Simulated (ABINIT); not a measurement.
# Mn3Si (Fm-3m) in ABINIT: notebook

The runs below take Mn3Si through single point, with PBEsol, PBE.

Everything below comes from runs of ABINIT 10.8.3 (patched build). Logs are shortened: lines on timing, memory, paths and dates and some standing lists are left out, and cuts for length are marked. The log counts tension as positive stress, the text compression.

## Step 1: Starting point

It takes space group Fm-3m (No. 225, cubic). The conventional cell has a = 5.722 Å, b = 5.722 Å, c = 5.722 Å, α = 90.00°, β = 90.00°, γ = 90.00°. Mn (site symmetry -43m) is surrounded by 4 Mn at 2.48 Å and 4 Si at 2.48 Å. Mn (site symmetry m-3m) is surrounded by 8 Mn at 2.48 Å. Around Si (site symmetry m-3m) lie 8 Mn at 2.48 Å.

## Step 2: Single point, PBEsol, collinear spin, ferromagnetic start

Contents of run.abi:

```
# Pseudopotentials
pp_dirpath "./"
pseudos "Mn.GGA_PBE-JTH.xml, Si.GGA_PBE-JTH.xml"

# Structure
acell 7.6459547361 7.6459547361 7.6459547361
rprim
     0.0000000000     0.7071067812     0.7071067812
     0.7071067812     0.0000000000     0.7071067812
     0.7071067812     0.7071067812     0.0000000000
ntypat 2
znucl 25 14
natom 4
typat 1 1 1 2
xcart
     4.2915000000     4.2915000000     4.2915000000
     1.4305000000     1.4305000000     1.4305000000
     2.8610000000     2.8610000000     2.8610000000
     0.0000000000     0.0000000000     0.0000000000 Angstrom

# Plane-wave basis
ecut 707.496042 eV
pawecutdg 48.0
pawxcdev 0

# k points
kptopt 1
ngkpt 8 8 8
nshiftk 1
shiftk 0.0 0.0 0.0

# Exchange and correlation
ixc -116133

# Bands and occupations
nband 33
occopt 3
tsmear 0.00183747

# Spin
nsppol 2
spinat
     0.0000000000     0.0000000000     4.0000000000
     0.0000000000     0.0000000000     4.0000000000
     0.0000000000     0.0000000000     4.0000000000
     0.0000000000     0.0000000000     0.0000000000

# SCF cycle
nstep 100
tolvrs 1.0e-9

# Output
iomode 3
prtwf 0
prteig 0
prtebands 0
prtden 1
prtvha 1
prtvclmb 1
prtpot 1
```

Potentials or basis: JTH PAW PBE v2.0.

The run is started by

```
$ abinit run.abi > log 2>&1
```

run.abo:

```text
.Version 10.8.3 of ABINIT
 Symmetries : space group Fm -3 m (#225); Bravais cF (face-center cubic)
================================================================================
 Values of the parameters that define the memory need of the present run
     intxc =       0    ionmov =       0      iscf =      17    lmnmax =      18
     lnmax =       6     mgfft =      36  mpssoang =       3    mqgrid =    3001
     natom =       4  nloc_mem =       2    nspden =       2   nspinor =       1
    nsppol =       2      nsym =      48    n1xccc =       1    ntypat =       2
    occopt =       3   xclevel =       2
       mpw =        2018          nfft =       46656          nkpt =          29
 PAW method is used; the additional fine FFT grid is defined by:
   mgfftf=        48    nfftf =    110592
================================================================================
================================================================================

--------------------------------------------------------------------------------
------------- Echo of variables that govern the present computation ------------
--------------------------------------------------------------------------------
 -outvars: echo values of preprocessed input variables --------
            acell      7.6459547361E+00  7.6459547361E+00  7.6459547361E+00 Bohr
              amu      5.49380500E+01  2.80855000E+01
             ecut      2.60000000E+01 Hartree
              ixc     -116133
         kptrlatt        8    0    0      0    8    0      0    0    8
          kptrlen      6.11676379E+01
            natom           4
            nband          33
            ngfft          36      36      36
          ngfftdg          48      48      48
             nkpt          29
           nspden           2
           nsppol           2
            nstep         100
             nsym          48
           ntypat           2
           occopt           3
        pawecutdg      4.80000000E+01 Hartree
         pawxcdev           0
        prtebands           0
           prteig           0
           prtpot           1
         prtvclmb           1
           prtvha           1
            prtwf           0
            rprim      0.0000000000E+00  7.0710678120E-01  7.0710678120E-01
                       7.0710678120E-01  0.0000000000E+00  7.0710678120E-01
                       7.0710678120E-01  7.0710678120E-01  0.0000000000E+00
          spgroup         225
           spinat      0.0000000000E+00  0.0000000000E+00  4.0000000000E+00
                       0.0000000000E+00  0.0000000000E+00  4.0000000000E+00
                       0.0000000000E+00  0.0000000000E+00  4.0000000000E+00
                       0.0000000000E+00  0.0000000000E+00  0.0000000000E+00
           tolvrs      1.00000000E-09
           tsmear      1.83747000E-03 Hartree
            typat      1  1  1  2
           useylm           1
           xangst      4.2914999991E+00  4.2914999991E+00  4.2914999991E+00
                       1.4305000009E+00  1.4305000009E+00  1.4305000009E+00
                       2.8610000000E+00  2.8610000000E+00  2.8610000000E+00
                       1.8931834548E-09  1.8931835739E-09  1.8931834548E-09
            xcart      8.1097596675E+00  8.1097596675E+00  8.1097596675E+00
                       2.7032532249E+00  2.7032532249E+00  2.7032532249E+00
                       5.4065064462E+00  5.4065064462E+00  5.4065064462E+00
                       3.5775982357E-09  3.5775984607E-09  3.5775982357E-09
             xred      7.5000000033E-01  7.5000000033E-01  7.5000000033E-01
                       2.5000000033E-01  2.5000000033E-01  2.5000000033E-01
                       5.0000000033E-01  5.0000000033E-01  5.0000000033E-01
                       3.3086046403E-10  3.3086042239E-10  3.3086046403E-10
            znucl       25.00000   14.00000

================================================================================

 chkinp: Checking input parameters for consistency.

================================================================================
== DATASET  1 ==================================================================

--- !DatasetInfo
iteration_state: {dtset: 1, }
dimensions: {natom: 4, nkpt: 29, mband: 33, nsppol: 2, nspinor: 1, nspden: 2, mpw: 2018, }
cutoff_energies: {ecut:  26.0, pawecutdg:  48.0, }
electrons: {nelect:   4.90000000E+01, charge:   0.00000000E+00, occopt:   3.00000000E+00, tsmear:   1.83747000E-03, }
meta: {optdriver: 0, ionmov: 0, optcell: 0, iscf: 17, paral_kgb: 0, }
...

 Real(R)+Recip(G) space primitive vectors, cartesian coordinates (Bohr,Bohr^-1):
 R(1)=  0.0000000  5.4065064  5.4065064  G(1)= -0.0924812  0.0924812  0.0924812
 R(2)=  5.4065064  0.0000000  5.4065064  G(2)=  0.0924812 -0.0924812  0.0924812
 R(3)=  5.4065064  5.4065064  0.0000000  G(3)=  0.0924812  0.0924812 -0.0924812
 Unit cell volume ucvol=  3.1606774E+02 bohr^3
 Angles (23,13,12)=  6.00000000E+01  6.00000000E+01  6.00000000E+01 degrees

 Coarse grid specifications (used for wave-functions):
[... 101 lines left out ...]
 Radius=ratsph(iatom), smearing ratsm=  0.0000. Diff(up-dn)=approximate z local magnetic moment.
    Atom    Radius    up_density   dn_density  Total(up+dn)  Diff(up-dn)
    1 Mn   2.11192     6.265786     7.087783     13.353569    -0.821997
    2 Mn   2.11192     6.265786     7.087783     13.353569    -0.821997
    3 Mn   2.11192     7.925057     5.358086     13.283143     2.566971
    4 Si   1.90945     0.780936     0.746224      1.527160     0.034711
 ------------------------------------------------------------------------------------------------------------
  Sum:                21.237564    20.279876     41.517440     0.957688
 Total magnetization (from the atomic spheres):                0.957688
 Total magnetization (exact up - dn):                          1.011669

================================================================================

 ----iterations are completed or convergence reached----

 Mean square residual over all n,k,spin=   40.049E-10; max=  58.500E-07
 reduced coordinates (array xred) for    4 atoms
       0.750000000331      0.750000000331      0.750000000331
       0.250000000331      0.250000000331      0.250000000331
       0.500000000331      0.500000000331      0.500000000331
       0.000000000331      0.000000000331      0.000000000331
 rms dE/dt=  0.0000E+00; max dE/dt=  0.0000E+00; dE/dt below (all hartree)
    1       0.000000000000      0.000000000000      0.000000000000
    2       0.000000000000      0.000000000000      0.000000000000
    3       0.000000000000      0.000000000000      0.000000000000
    4       0.000000000000      0.000000000000      0.000000000000

 cartesian coordinates (angstrom) at end:
    1      4.29149999905341     4.29149999905341     4.29149999905341
    2      1.43050000094659     1.43050000094659     1.43050000094659
    3      2.86100000000000     2.86100000000000     2.86100000000000
    4      0.00000000189318     0.00000000189318     0.00000000189318

 cartesian forces (hartree/bohr) at end:
    1     -0.00000000000000    -0.00000000000000    -0.00000000000000
    2     -0.00000000000000    -0.00000000000000    -0.00000000000000
    3     -0.00000000000000    -0.00000000000000    -0.00000000000000
    4     -0.00000000000000    -0.00000000000000    -0.00000000000000
 frms,max,avg= 0.0000000E+00 0.0000000E+00   0.000E+00  0.000E+00  0.000E+00 h/b

 cartesian forces (eV/Angstrom) at end:
    1     -0.00000000000000    -0.00000000000000    -0.00000000000000
    2     -0.00000000000000    -0.00000000000000    -0.00000000000000
    3     -0.00000000000000    -0.00000000000000    -0.00000000000000
    4     -0.00000000000000    -0.00000000000000    -0.00000000000000
 frms,max,avg= 0.0000000E+00 0.0000000E+00   0.000E+00  0.000E+00  0.000E+00 e/A
 length scales=  7.645954736100  7.645954736100  7.645954736100 bohr
              =  4.046064999195  4.046064999195  4.046064999195 angstroms
 Fermi (or HOMO) energy (hartree) =   0.36603   Average Vxc (hartree)=  -0.46912
 Magnetization (Bohr magneton)=  1.01166984E+00
 Total spin up =  2.50058349E+01   Total spin down =  2.39941651E+01
 Eigenvalues (hartree) for nkpt=  29  k points, SPIN UP:
 kpt#   1, nband= 33, wtk=  0.00195, kpt=  0.0000  0.0000  0.0000 (reduced coord)
  -2.58285   -2.51045   -2.50955   -1.43906   -1.43906   -1.43906   -1.36893   -1.36893
  -1.36893   -1.36541   -1.36541   -1.36541   -0.04094    0.22378    0.22378    0.23302
   0.23302    0.23302    0.26990    0.26990    0.26990    0.36243    0.36243    0.39441
   0.39441    0.39441    0.41315    0.41315    0.49053    0.53981    0.53981    0.53981
   0.58501
      occupation numbers for kpt#   1
   1.00000    1.00000    1.00000    1.00000    1.00000    1.00000    1.00000    1.00000
   1.00000    1.00000    1.00000    1.00000    1.00000    1.00000    1.00000    1.00000
   1.00000    1.00000    1.00000    1.00000    1.00000    0.87630    0.87630    0.00000
   0.00000    0.00000    0.00000    0.00000    0.00000    0.00000    0.00000    0.00000
   0.00000
 prteigrs : prtvol=0 or 1, do not print more k-points.

 Eigenvalues (hartree) for nkpt=  29  k points, SPIN DOWN:
 kpt#   1, nband= 33, wtk=  0.00195, kpt=  0.0000  0.0000  0.0000 (reduced coord)
  -2.54293   -2.54184   -2.47828   -1.40048   -1.40048   -1.40048   -1.39799   -1.39799
  -1.39799   -1.33608   -1.33608   -1.33608   -0.03901    0.21879    0.21879    0.21879
   0.24305    0.24305    0.31577    0.31577    0.31577    0.36803    0.36803    0.36803
   0.39282    0.39282    0.43282    0.43282    0.50328    0.52550    0.52550    0.52550
   0.60607
      occupation numbers for kpt#   1
   1.00000    1.00000    1.00000    1.00000    1.00000    1.00000    1.00000    1.00000
   1.00000    1.00000    1.00000    1.00000    1.00000    1.00000    1.00000    1.00000
   1.00000    1.00000    1.00000    1.00000    1.00000    0.25166    0.25166    0.25166
   0.00000    0.00000    0.00000    0.00000    0.00000    0.00000    0.00000    0.00000
   0.00000
 prteigrs : prtvol=0 or 1, do not print more k-points.

--- !EnergyTerms
iteration_state     : {dtset: 1, }
comment             : Components of total free energy in Hartree
kinetic             :  4.01128839535898E+01
hartree             :  7.14504559373930E+01
xc                  : -1.37272726817344E+01
Ewald energy        : -2.17492316586741E+02
psp_core            :  1.46124776916800E+01
local_psp           : -1.89947669924439E+02
PAW spherical_terms : -2.32769398043152E+01
internal            : -3.18268381414566E+02
'-kT*entropy'       : -7.41887124349787E-04
total_energy        : -3.18269123301691E+02
total_energy_eV     : -8.66054404433206E+03
...

--- !EnergyTermsDC
iteration_state     : {dtset: 1, }
comment             : '"Double-counting" decomposition of free energy'
band_energy         : -3.36437814579527E+01
Ewald energy        : -2.17492316586741E+02
psp_core            :  1.46124776916800E+01
xc_dc               : -6.86081317408134E+01
PAW spherical_terms : -1.31366313509040E+01
internal            : -3.18268383444731E+02
'-kT*entropy'       : -7.41887124349787E-04
total_energy_dc     : -3.18269125331855E+02
total_energy_dc_eV  : -8.66054409957566E+03
...

--- !EnergyTermsWithPAWCore
iteration_state     : {dtset: 1, }
comment             : 'Components of total free energy, including PAW core contributions'
Total energy        : -3.76216168142329E+03
Total energy DC     : -3.76216168345346E+03
Total energy (eV)   : -1.02373634633038E+05
Total energy DC (eV): -1.02373634688282E+05
...

 Cartesian components of stress tensor (hartree/bohr^3)
  sigma(1 1)=  5.07457076E-04  sigma(3 2)=  0.00000000E+00
  sigma(2 2)=  5.07457076E-04  sigma(3 1)=  0.00000000E+00
  sigma(3 3)=  5.07457076E-04  sigma(2 1)=  0.00000000E+00

-Cartesian components of stress tensor (GPa)         [Pressure= -1.4930E+01 GPa]
- sigma(1 1)=  1.49299026E+01  sigma(3 2)=  0.00000000E+00
- sigma(2 2)=  1.49299026E+01  sigma(3 1)=  0.00000000E+00
- sigma(3 3)=  1.49299026E+01  sigma(2 1)=  0.00000000E+00

== END DATASET(S) ==============================================================
================================================================================

 -outvars: echo values of variables after computation  --------
            acell      7.6459547361E+00  7.6459547361E+00  7.6459547361E+00 Bohr
           etotal     -3.1826912533E+02
            fcart     -0.0000000000E+00 -0.0000000000E+00 -0.0000000000E+00
                      -0.0000000000E+00 -0.0000000000E+00 -0.0000000000E+00
                      -0.0000000000E+00 -0.0000000000E+00 -0.0000000000E+00
                      -0.0000000000E+00 -0.0000000000E+00 -0.0000000000E+00
            rprim      0.0000000000E+00  7.0710678120E-01  7.0710678120E-01
                       7.0710678120E-01  0.0000000000E+00  7.0710678120E-01
                       7.0710678120E-01  7.0710678120E-01  0.0000000000E+00
           strten      5.0745707604E-04  5.0745707604E-04  5.0745707604E-04
                       0.0000000000E+00  0.0000000000E+00  0.0000000000E+00
           xangst      4.2914999991E+00  4.2914999991E+00  4.2914999991E+00
                       1.4305000009E+00  1.4305000009E+00  1.4305000009E+00
                       2.8610000000E+00  2.8610000000E+00  2.8610000000E+00
                       1.8931834548E-09  1.8931835739E-09  1.8931834548E-09
             xred      7.5000000033E-01  7.5000000033E-01  7.5000000033E-01
                       2.5000000033E-01  2.5000000033E-01  2.5000000033E-01
                       5.0000000033E-01  5.0000000033E-01  5.0000000033E-01
                       3.3086046403E-10  3.3086042239E-10  3.3086046403E-10
 Calculation completed.
```

It took 26 min on 1 thread of Arm Neoverse N1, shared host; peak memory 0.26 GiB.

What came out:

```
Free energy                                           : -8660.5441 eV
Pressure                                              : -14.9 GPa
Band gap on the k mesh                                : none (metal or under the smearing width)
Net moment                                            : 1.01 μB per cell
Site moments                                          : Mn -0.82, +2.57; Si +0.03 μB
Valence electrons inside the program's atomic spheres : Mn 13.35, 13.28; Si 1.53
```

Levels at points of the mesh, in eV from the Fermi level:
Spin up:
```tsv
k point	band 22	band 23	band 24	band 25	band 26	band 27	band 28	band 29
(0.00, 0.00, 0.00)	-0.10	-0.10	0.77	0.77	0.77	1.28	1.28	3.39
(0.50, 0.00, 0.00)	-0.52	-0.47	-0.47	-0.25	-0.25	0.56	0.56	0.81
(0.50, 0.50, 0.00)	-1.63	-0.99	-0.17	-0.17	0.16	0.81	0.86	0.86
```
Spin down:
| k point | band 21 | band 22 | band 23 | band 24 | band 25 | band 26 | band 27 | band 28 |
| --- | --- | --- | --- | --- | --- | --- | --- | --- |
| (0.00, 0.00, 0.00) | -1.37 | 0.05 | 0.05 | 0.05 | 0.73 | 0.73 | 1.82 | 1.82 |
| (0.50, 0.00, 0.00) | -1.94 | -1.18 | -1.18 | -1.17 | 0.92 | 0.92 | 1.49 | 1.67 |
| (0.50, 0.50, 0.00) | -1.95 | -0.82 | -0.82 | -0.17 | 0.52 | 0.68 | 0.89 | 1.15 |

Caveat: the PAW data sets were made with another functional, which shifts forces and pressure a little.

## Step 3: Single point, PBE, collinear spin, ferromagnetic start

run.abi: that of step 2 with these lines changed.

```diff
@@ -14,7 +14,7 @@
 typat 1 1 1 2
-xcart
-     4.2915000000     4.2915000000     4.2915000000
-     1.4305000000     1.4305000000     1.4305000000
-     2.8610000000     2.8610000000     2.8610000000
-     0.0000000000     0.0000000000     0.0000000000 Angstrom
+xred
+     0.7500000000     0.7500000000     0.7500000000
+     0.2500000000     0.2500000000     0.2500000000
+     0.5000000000     0.5000000000     0.5000000000
+     0.0000000000     0.0000000000     0.0000000000
 
@@ -32,3 +32,3 @@
 # Exchange and correlation
-ixc -116133
+ixc 11
 
@@ -37,3 +37,3 @@
 occopt 3
-tsmear 0.00183747
+tsmear 0.05 eV
 
@@ -54,7 +54,5 @@
 prtwf 0
+prtden 0
 prteig 0
 prtebands 0
-prtden 1
-prtvha 1
-prtvclmb 1
-prtpot 1
+enunit 1
```

Potentials or basis: JTH PAW PBE v2.0.

The run is started by

```
$ abinit run.abi > log 2>&1
```

Wall time 10 min (1 thread of Arm Neoverse V2, shared host); peak memory 0.24 GiB.

Results (log left out):

```yaml
Free_energy: -8666.0309 eV
Pressure: -16.7 GPa
Band_gap_on_the_k_mesh: none (metal or under the smearing width)
Net_moment: 0.00 μB per cell
Valence_electrons_inside_the_program's_atomic_spheres: Mn 13.35, 13.28; Si 1.52
```

Levels at points of the mesh, in eV from the Fermi level:
Spin up:
| k point | band 20 | band 21 | band 22 | band 23 | band 24 | band 25 | band 26 | band 27 | band 28 | band 29 |
| --- | --- | --- | --- | --- | --- | --- | --- | --- | --- | --- |
| (0.00, 0.00, 0.00) | -2.11 | -2.11 | 0.30 | 0.30 | 0.30 | 0.46 | 0.46 | 0.99 | 0.99 | 3.49 |
| (0.50, 0.00, 0.00) | -1.75 | -1.75 | -0.87 | -0.86 | -0.86 | 0.34 | 0.34 | 0.53 | 0.53 | 0.81 |
| (0.50, 0.50, 0.00) | -2.22 | -1.86 | -1.18 | -0.54 | -0.54 | 0.02 | 0.26 | 0.34 | 0.79 | 0.79 |
Spin down:
| k point | band 20 | band 21 | band 22 | band 23 | band 24 | band 25 | band 26 | band 27 | band 28 | band 29 |
| --- | --- | --- | --- | --- | --- | --- | --- | --- | --- | --- |
| (0.00, 0.00, 0.00) | -2.11 | -2.11 | 0.30 | 0.30 | 0.30 | 0.46 | 0.46 | 0.99 | 0.99 | 3.49 |
| (0.50, 0.00, 0.00) | -1.75 | -1.75 | -0.87 | -0.86 | -0.86 | 0.34 | 0.34 | 0.53 | 0.53 | 0.81 |
| (0.50, 0.50, 0.00) | -2.22 | -1.86 | -1.18 | -0.54 | -0.54 | 0.02 | 0.27 | 0.34 | 0.79 | 0.79 |

Caveat: the starting moments collapsed, and a magnetic state may lie lower; so large a pressure means that the cell lies far from this level's equilibrium, or that cutoff or potentials fall short.
